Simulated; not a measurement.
Mg3Fe:

```
CELL_PARAMETERS angstrom
2.93339 0.00000 0.00000
0.00000 4.66957 0.00000
0.00000 0.00000 5.14882
ATOMIC_POSITIONS crystal
Fe 0.00000 0.00000 0.15881
Mg 0.00000 0.50000 0.85784
Mg 0.50000 0.50000 0.32017
Mg 0.50000 0.00000 0.66317
```

The cell comes from a database or a generator and needn't be the stable form of this composition.

- Program: an electronic-structure code
- Task: relaxation of cell and atoms
- Functional: r2SCAN
- Potentials or basis: built-in PAW
- Cutoff: 500 eV (not typed: the program's choice for these potentials)
- k mesh: 9 × 6 × 5
- Occupations: fermi-dirac, width 0.05 eV
- Spin: collinear spin, ferromagnetic start
- Starting moments: [3.0, 0.0, 0.0, 0.0] μB

At the start: volume 17.63 Å³/atom.

**Question.** Where does the relaxation end?

**Answer.** It ends after 7 steps and the volume is 18.79 Å³/atom (+6.6 %); space group Pmm2 (No. 25, to 0.05 Å); moment 2.66 μB per cell.

The path:
| step | energy change (eV) | largest force (eV/Å) | volume (Å³) |
| --- | --- | --- | --- |
| 1 | 0.0000 | 0.2523 | 70.53 |
| 2 | -0.0691 | 0.0715 | 75.69 |
| 3 | -0.0708 | 0.0396 | 75.19 |
| 4 | -0.0711 | 0.0034 | 75.15 |
| 5 | -0.0731 | 0.0034 | 75.15 |
| 6 | -0.0731 | 0.0025 | 75.17 |
| 7 | -0.0731 | 0.0025 | 75.17 |

Final structure:
```cif
data_structure
_symmetry_space_group_name_H-M 'P 1'
_symmetry_Int_Tables_number 1
_cell_length_a 2.9634
_cell_length_b 4.8569
_cell_length_c 5.2225
_cell_angle_alpha 90.000
_cell_angle_beta 90.000
_cell_angle_gamma 90.000
_cell_volume 75.17
loop_
_atom_site_label
_atom_site_type_symbol
_atom_site_fract_x
_atom_site_fract_y
_atom_site_fract_z
_atom_site_occupancy
Fe1 Fe 0.00000 0.00000 0.16355 1
Mg1 Mg 0.00000 0.50000 0.85081 1
Mg2 Mg 0.50000 0.50000 0.32357 1
Mg3 Mg 0.50000 0.00000 0.66207 1
```

Caveat: the magnetic or orbital state may not be the lowest; the plane-wave basis is chosen anew once the cell has moved, so the energies of steps on either side of that aren't comparable; the PAW data sets come from PBE, with cores solved anew for the run's functional, which leaves a small shift of forces and pressure.

Cost: the r2SCAN cell relaxation behind this (4 atoms in its input) needed 4.5 min (wall time) on 2 threads of Intel Xeon Platinum 8488C (Sapphire Rapids), with a peak memory of 0.73 GiB. Launch command: `dft run input.yaml --threads 2 --pin off --max-ram 5632MiB --backend cpu --events-out ev --progress --plain --runs-dir out`. The host was shared with other jobs. The program was a development build.
